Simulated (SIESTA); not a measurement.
Cu3Pd under changes of volume

One of the cells (12.561 Å³/atom); the others are scaled copies at fixed shape and fractional positions:

```
Pd Cu
1.0
     3.69000    0.00000    0.00000
     0.00000    3.69000    0.00000
     0.00000    0.00000    3.69000
Pd Cu
1 3
Direct
  0.00000 0.00000 0.00000
  0.50000 0.50000 0.00000
  0.50000 0.00000 0.50000
  0.00000 0.50000 0.50000
```

- Program: SIESTA 5.4.2
- Functional: LDA
- Potentials or basis: PseudoDojo 0.4 standard (LDA files)
- Basis: DZP (energy shift 0.003 Ry; two zetas on semicore shells)
- Grid cutoff: 800 Ry
- Energy shift: 0.003 Ry
- k mesh: 7 × 7 × 7
- Occupations: fermi-dirac, width 0.05 eV
- Spin: no spin polarisation

| volume (Å³/atom) | energy over the lowest point (meV/atom) | pressure (GPa) |
| --- | --- | --- |
| 11.807 | 0.00 | 0.1 |
| 12.058 | 2.99 | -3.8 |
| 12.310 | 11.97 | -7.5 |
| 12.561 | 26.18 | -10.5 |
| 12.812 | ? | ? |
| 13.063 | 67.63 | -15.7 |
| 13.315 | 93.90 | -17.8 |

Problem. What does the run at 12.812 Å³/atom give?

Solution. Energy over the lowest point 44.83 meV/atom; pressure -13.2 GPa.

Worked out: A Birch-Murnaghan fit of order 3 (a polynomial in V^(-2/3)) to the other rows has its minimum at 11.82 Å³/atom with B0 = V·E''(V) = 204 GPa and B' = 5.3. It gives 44.92 meV/atom at 12.812 Å³/atom, against the run's 44.83, and -dE/dV = -13.3 GPa, against -13.2.

Energies are extrapolated to zero smearing.

Caveats: short orbitals over semicore shells can move pressures by several GPa; the basis of atomic orbitals isn't converged, which shifts pressures, moduli and gaps.

Timing: 7 timed runs behind this (LDA single point; inputs of 4 atoms) took 93 s to 1.9 min of wall time each (median 1.7 min), on one thread of Arm Neoverse V1. Launch command of the longest: `siesta Cu3Pd.fdf > Cu3Pd.out 2>&1`. The hosts were shared, so the times are rough.
